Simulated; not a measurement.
# TaRu: equation of state with PBEsol

TaRu:

```
Ta Ru
1.0
     1.65412   -2.34161    0.00000
     1.65412    2.34161    0.00000
     0.00000    0.00000    4.16242
Ta Ru
1 1
Direct
  0.50000 0.50000 0.50000
  0.00000 0.00000 0.00000
```

The cell comes from a database or a generator and needn't be the stable form of this composition.

```json
{
  "Program": "unnamed code",
  "Task": "equation of state",
  "Functional": "PBEsol",
  "Potentials or basis": "all-electron LAPW, scalar-relativistic",
  "Basis error allowed": "0.001 eV/atom",
  "k mesh": "10 × 10 × 7",
  "Occupations": "fermi-dirac, width 0.05 eV",
  "Spin": "no spin polarisation"
}
```

The equilibrium volume is 15.55 Å³/atom and the bulk modulus at fixed shape and positions is 262 GPa. The pressure derivative of the bulk modulus is 4.4.

Energy against volume, from the lowest point:
| volume (Å³/atom) | energy (meV/atom) |
| --- | --- |
| 15.155 | 8.46 |
| 15.477 | 0.00 |
| 15.800 | 2.78 |
| 16.122 | 15.62 |
| 16.445 | 37.46 |
| 16.767 | 67.36 |
| 17.090 | 104.47 |

All runs of the series together: 7.4 min on 1 thread of Intel(R) Xeon(R) Platinum 8259CL CPU @ 2.50GHz (Skylake/Cascade Lake) (shared host).

Caveat: the cell was scaled at fixed shape and fractional positions, which overstates the stiffness of a crystal with free parameters, most of all of layers and chains. The run has no spin-orbit coupling, so splittings on Ta are missing.
